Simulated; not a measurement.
Input, command and steps of a relaxation.

```yaml
crystal:
  lattice:
    - [1.6022198417, 0.9250420569, 5.1329417806]
    - [-1.6022198417, 0.9250420569, 5.1329417806]
    - [0.0, -1.8500841138, 5.1329417806]
  atoms:
    - { symbol: Co, position: [0.99948773, 0.99948773, 0.99948773], spin: -2.27 }
    - { symbol: Co, position: [0.49949059, 0.49949059, 0.49949059], spin: 2.27 }
    - { symbol: O, position: [0.37549553, 0.37549553, 0.37549553], spin: -0.16 }
    - { symbol: O, position: [0.8755255, 0.8755255, 0.8755255], spin: 0.16 }
basis:
  ecutwfc: 420
kpoints:
  mp_grid: { grid: [15, 15, 15] }
hamiltonian:
  xc: pbe
scf:
  occupations: { method: gaussian, width: 0.01 }
output:
  forces: true
  stress: true
  eigenvalues: true
  populations: true
  write_density: true
  write_potential: true
  elf: true
  volumetric_format: npy
magnetization:
  spin_polarized: true
relax:
  adjacent_minimum: "off"
  f_tol: 0.005
  max_steps: 80
  cell: { stress_tol: 0.05 }
```

```bash
dft run input.yaml --threads 2 --pin off --max-ram 5120MiB --backend cpu --events-out ev --progress --plain --runs-dir out
```

Method: DFT PBE, scalar-relativistic, plane waves, PAW.

Of 8 frames 7 are shown, positions in Å and forces in eV/Å; the SCF threshold varies from step to step. Steps run on the plane waves of an earlier cell, with a Pulay correction in the pressure. The basis is chosen afresh for the last frame, the zero of the energies, and at times for earlier ones too; energy and pressure step there, also at an unchanged geometry.

```xyz
4
Lattice="1.6022 0.9250 5.1329 -1.6022 0.9250 5.1329 0.0000 -1.8501 5.1329" Properties=species:S:1:pos:R:3:forces:R:3 pbc="T T T" step=1 free_energy_over_end_meV_per_atom=0.77 pressure_GPa=-0.89
Co    0.0000    0.0000   15.3909    0.0000    0.0000   -0.1350
Co    0.0000    0.0000    7.6916    0.0000    0.0000   -0.1383
O     0.0000    0.0000    5.7822    0.0000    0.0000    0.1403
O     0.0000    0.0000   13.4821    0.0000    0.0000    0.1330
4
Lattice="1.6023 0.9251 5.1194 -1.6023 0.9251 5.1194 0.0000 -1.8501 5.1194" Properties=species:S:1:pos:R:3:forces:R:3 pbc="T T T" step=2 free_energy_over_end_meV_per_atom=0.26 pressure_GPa=-0.54
Co    0.0000    0.0000   15.3501    0.0000    0.0000   -0.1040
Co    0.0000    0.0000    7.6710    0.0000    0.0000   -0.1060
O     0.0000    0.0000    5.7671    0.0000    0.0000    0.1072
O     0.0000    0.0000   13.4465    0.0000    0.0000    0.1027
4
Lattice="1.6034 0.9257 5.0939 -1.6034 0.9257 5.0939 0.0000 -1.8514 5.0939" Properties=species:S:1:pos:R:3:forces:R:3 pbc="T T T" step=3 free_energy_over_end_meV_per_atom=-0.26 pressure_GPa=-0.03
Co    0.0000    0.0000   15.2721    0.0000    0.0000   -0.0073
Co    0.0000    0.0000    7.6313    0.0000    0.0000   -0.0074
O     0.0000    0.0000    5.7401    0.0000    0.0000    0.0075
O     0.0000    0.0000   13.3810    0.0000    0.0000    0.0072
4
Lattice="1.6026 0.9253 5.0971 -1.6026 0.9253 5.0971 0.0000 -1.8505 5.0971" Properties=species:S:1:pos:R:3:forces:R:3 pbc="T T T" step=4 free_energy_over_end_meV_per_atom=-0.28 pressure_GPa=0.02
Co    0.0000    0.0000   15.2813    0.0000    0.0000   -0.0082
Co    0.0000    0.0000    7.6356    0.0000    0.0000   -0.0079
O     0.0000    0.0000    5.7443    0.0000    0.0000    0.0081
O     0.0000    0.0000   13.3900    0.0000    0.0000    0.0080
4
Lattice="1.6023 0.9251 5.1005 -1.6023 0.9251 5.1005 0.0000 -1.8501 5.1005" Properties=species:S:1:pos:R:3:forces:R:3 pbc="T T T" step=5 free_energy_over_end_meV_per_atom=-0.27 pressure_GPa=0.00
Co    0.0000    0.0000   15.2908    0.0000    0.0000   -0.0014
Co    0.0000    0.0000    7.6400    0.0000    0.0000   -0.0013
O     0.0000    0.0000    5.7489    0.0000    0.0000    0.0013
O     0.0000    0.0000   13.3997    0.0000    0.0000    0.0014
4
Lattice="1.6023 0.9251 5.1005 -1.6023 0.9251 5.1005 0.0000 -1.8501 5.1005" Properties=species:S:1:pos:R:3:forces:R:3 pbc="T T T" step=6 free_energy_over_end_meV_per_atom=0.00 pressure_GPa=-0.04
Co    0.0000    0.0000   15.2908    0.0000    0.0000   -0.0013
Co    0.0000    0.0000    7.6400    0.0000    0.0000   -0.0012
O     0.0000    0.0000    5.7489    0.0000    0.0000    0.0012
O     0.0000    0.0000   13.3997    0.0000    0.0000    0.0013
4
Lattice="1.6023 0.9251 5.0981 -1.6023 0.9251 5.0981 0.0000 -1.8502 5.0981" Properties=species:S:1:pos:R:3:forces:R:3 pbc="T T T" step=8 free_energy_over_end_meV_per_atom=0.00 pressure_GPa=0.00
Co    0.0000    0.0000   15.2838    0.0000    0.0000    0.0001
Co    0.0000    0.0000    7.6366    0.0000    0.0000    0.0001
O     0.0000    0.0000    5.7460    0.0000    0.0000   -0.0001
O     0.0000    0.0000   13.3932    0.0000    0.0000   -0.0002
```

The run took 5.8 min on 2 threads of AMD EPYC 7R13 Processor (Zen 3), with other jobs on the host, peak memory 1.2 GiB.